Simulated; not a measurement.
# BiO: the effect of functional

Crystal: BiO.

```
Bi O
1.0
     1.98648    1.14689    3.10137
    -1.98648    1.14689    3.10137
     0.00000   -2.29378    3.10137
Bi O
1 1
Direct
  0.00727 0.00727 0.00727
  0.26773 0.26773 0.26773
```

The cell comes from a database or a generator and needn't be the stable form of this composition.

The cell isn't the ideal one: volume scaled by 0.98.

Alike in all runs:

| Property | Result |
| --- | --- |
| Program | unnamed code |
| Task | single point |
| Potentials or basis | all-electron LAPW, scalar-relativistic |
| Cutoff | 300 eV (chosen from the basis error) |
| Basis error allowed | 0.001 eV/atom |
| k mesh | 8 × 8 × 8 |
| Occupations | fermi-dirac, width 0.05 eV |
| Spin | no spin polarisation |

Q: One run gave: pressure -3.5 GPa; largest force 0.04 eV/Å. Which functional did it use?
A. LDA
B. PBEsol
C. r2SCAN

A: A.

```tsv
functional	pressure (GPa)	largest force (eV/Å)
LDA	-3.5	0.04
PBEsol	-1.3	0.03
r2SCAN	-0.3	0.03
```

Caveats: an odd number of electrons without spin polarisation forces a metal; a magnetic or distorted state may lie lower.

The runs don't all hold the same shells in valence.

Runs at the PBE level aren't shown here.

Wall times with 2 atoms in the input: LDA single point, 71 s; PBEsol single point, 80 s; r2SCAN single point, 88 s. They ran on one thread of Arm Neoverse N1. Launch command: `dft run input.yaml --threads 1 --pin off --max-ram 3072MiB --backend cpu --events-out ev --progress --plain --runs-dir out`. This isn't a like-for-like benchmark. The hosts were shared, and the program was a development build.
